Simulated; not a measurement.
An input and the part of its output that reports the observables at the nuclei.

The cell is a computed structure from the Materials Project (it need not be an observed phase).

```yaml
crystal:
  lattice:
    - [0.0, 14.688736, 2.902962]
    - [2.890018, 0.0, 2.902962]
    - [2.890018, 14.688736, 0.0]
  atoms:
    - { symbol: Ba, position: [0.924674, 0.05996, 0.94004] }
    - { symbol: Ba, position: [0.793396, 0.195993, 0.804007] }
    - { symbol: Ba, position: [0.05996, 0.924674, 0.075326] }
    - { symbol: Ba, position: [0.195993, 0.793396, 0.206604] }
    - { symbol: Ti, position: [0.475935, 0.475935, 0.524065] }
    - { symbol: Ti, position: [0.61476, 0.340092, 0.659908] }
    - { symbol: Ti, position: [0.340092, 0.61476, 0.38524] }
    - { symbol: O, position: [0.306199, 0.713448, 0.286552] }
    - { symbol: O, position: [0.576712, 0.440551, 0.559449] }
    - { symbol: O, position: [0.022029, 0.505498, 0.977971] }
    - { symbol: O, position: [0.505498, 0.022029, 0.494502] }
    - { symbol: O, position: [0.155666, 0.364883, 0.118293] }
    - { symbol: O, position: [0.638842, 0.881707, 0.635117] }
    - { symbol: O, position: [0.881707, 0.638842, 0.844334] }
    - { symbol: O, position: [0.364883, 0.155666, 0.361158] }
    - { symbol: O, position: [0.713448, 0.306199, 0.693801] }
    - { symbol: O, position: [0.440551, 0.576712, 0.423288] }
kpoints:
  mp_grid: { grid: [5, 5, 5] }
scf:
  occupations: { method: fermi_dirac, width: 0.02 }
hamiltonian:
  xc: pbe
  pseudopotentials: { kind: paw_fr, frozen_core: stored }
output:
  forces: true
  stress: true
  populations: true
  efg: { quadrupole_moments_barn: { Ba: 0.236, Ti: 0.247, O: -0.02558 } }
magnetization:
  noncollinear: true
  spin_orbit: true
```

```sh
dft run input.yaml --threads 1 --pin off --max-ram 3072MiB --backend cpu --events-out ev --progress --plain --runs-dir out
```

Of the output, the block on the nuclei alone is shown; the set-up, the SCF iterations, energies, forces and stress are cut. One atom of each set with nearly equal values is shown.

```
--- PAW observables at the nuclei: V_zz in 10²¹ V/m², potentials from the cell's mean, atoms counted from 1 ---
  atom   1  Ba V_zz =    +1.993440   η = 0.1030   by run symmetry: allowed   C_q = +11.3755 MHz
            electrostatic potential = -9638.676119 V   contact ρ = none
  atom   2  Ba V_zz =    -1.979429   η = 0.1291   by run symmetry: allowed   C_q = -11.2955 MHz
            electrostatic potential = -9638.028539 V   contact ρ = none
  atom   5  Ti V_zz =    +1.764265   η = 0.7207   by run symmetry: allowed   C_q = +10.5370 MHz
            electrostatic potential = -2529.519771 V   contact ρ = none
  atom   6  Ti V_zz =    -2.921790   η = 0.4706   by run symmetry: allowed   C_q = -17.4502 MHz
            electrostatic potential = -2529.465204 V   contact ρ = none
  atom   8  O  V_zz =    +0.770651   η = 0.2875   by run symmetry: allowed   C_q = -0.4767 MHz
            electrostatic potential = -627.365654 V   contact ρ = none
  atom   9  O  V_zz =    +2.756368   η = 0.0659   by run symmetry: allowed   C_q = -1.7049 MHz
            electrostatic potential = -627.353601 V   contact ρ = none
  atom  10  O  V_zz =    +2.085918   η = 0.2810   by run symmetry: allowed   C_q = -1.2902 MHz
            electrostatic potential = -627.157059 V   contact ρ = none
  atom  12  O  V_zz =    +2.074790   η = 0.5932   by run symmetry: allowed   C_q = -1.2833 MHz
            electrostatic potential = -627.031402 V   contact ρ = none
```

Hardware: 1 thread of Intel Xeon 6975P-C (Granite Rapids) (x86_64; 16 cores open to the job, memory cap 3.0 GiB, no GPU), a shared host with a load of 0.6 a core. Wall time 9.5 min, CPU time 9.6 min, peak memory 2.5 GiB.
